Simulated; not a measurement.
SnS: enthalpy under pressure, worked through

Method: DFT PBE, scalar-relativistic, plane waves, PAW. (420 eV cutoff, 10×10×10 k-mesh, Gaussian smearing of 0.02 eV, no spin polarisation)

Reference structure (relaxed):

```xyz
4
Lattice="2.0587 -5.9157 0.0000 2.0587 5.9157 0.0000 0.0000 0.0000 4.1206" Properties=species:S:1:pos:R:3 pbc="T T T"
Sn    2.0587   -4.3946    3.0904
Sn    2.0587    4.3946    1.0301
S     2.0587   -1.7948    3.0904
S     2.0587    1.7948    1.0301
```

Cell and atoms were relaxed at each target pressure within the start's symmetry (Cmcm), at zero temperature; other phases can be more stable under pressure. H = E + PV with P the target; E is the free energy at the smearing used, whose derivative the pressure is, per atom and counted from zero pressure. The mesh named is that at zero pressure; some other pressures ran on another.

```
P (GPa) V (Å³/atom) E − E0 (meV) H − H0 (meV)
      0       25.091           0.0           0.0
      3       23.091          16.1         448.4
      8       21.299          75.3        1138.8
     15       19.747         184.4        2033.1
     30       17.666         467.9        3775.7
     60       15.317        1104.9        6841.0
```

Thermodynamics gives dH/dP = V along a relaxed path. Integrate V over P by the trapezoid rule and compare with the computed enthalpies.

With 1 eV/Å³ = 160.22 GPa, each step adds the mean volume times ΔP / 160.22:
```
P (GPa)  ∫V dP (meV) H − H0 (meV) difference (meV)
      3        451.1         448.4               2.7
      8       1143.8        1138.8               4.9
     15       2040.4        2033.1               7.3
     30       3791.7        3775.7              16.1
     60       6879.7        6841.0              38.7
```

V(P) curves upward, so the trapezoid rule runs high; integrating a smooth curve through the same points puts that excess at about 37.9 meV at 60 GPa, against the 38.7 meV found.

At 60 GPa, how much of the enthalpy change is stored energy and how much is the PV term?

E rises by 1105 meV/atom and PV is 60 × 15.317 / 160.22 = 5736 meV/atom, so PV makes 84 % of ΔH. So between rival structures at high pressure a small difference in volume can outweigh the difference in energy: 1 % of this volume is worth 57.4 meV/atom at this pressure.

What bulk modulus do the lowest pressures give?

From the pressures that the runs reached, 0.00 GPa (25.091 Å³) and 2.99 GPa (23.091 Å³), B = −ΔP/Δln V = 2.99 / 0.0831 = 36 GPa, a mean over that range.

The gap is 0.377 eV at 0.00 GPa and 0.117 eV at 2.99 GPa. What pressure coefficient and volume deformation potential follow?

dE_g/dP = -86.9 meV/GPa, and a_V = dE_g/d ln V = −B dE_g/dP = 3.13 eV. A gap that closes or barely moves under pressure is usual where the conduction edge lies away from the zone centre, has d character, or where the bands broaden faster than they shift. If the edges move to other points of the zone within the range, this is a mean of two slopes. Gaps are Kohn–Sham gaps over the whole zone.

This form isn't the usual stable structure of the compound.

Time and hardware: 8 of the runs behind this (inputs of 4 atoms) took 32 s to 3.4 min of wall time each (median 2.4 min), on one thread of Intel Xeon at 2.7 GHz. For example: PBE cell relaxation, 2.3 min. Launch command: `dft run input.yaml --threads 1 --pin off --max-ram 2560MiB --backend cpu --events-out ev --progress --plain --runs-dir out`. The hosts were shared with other jobs. The program was a development build.
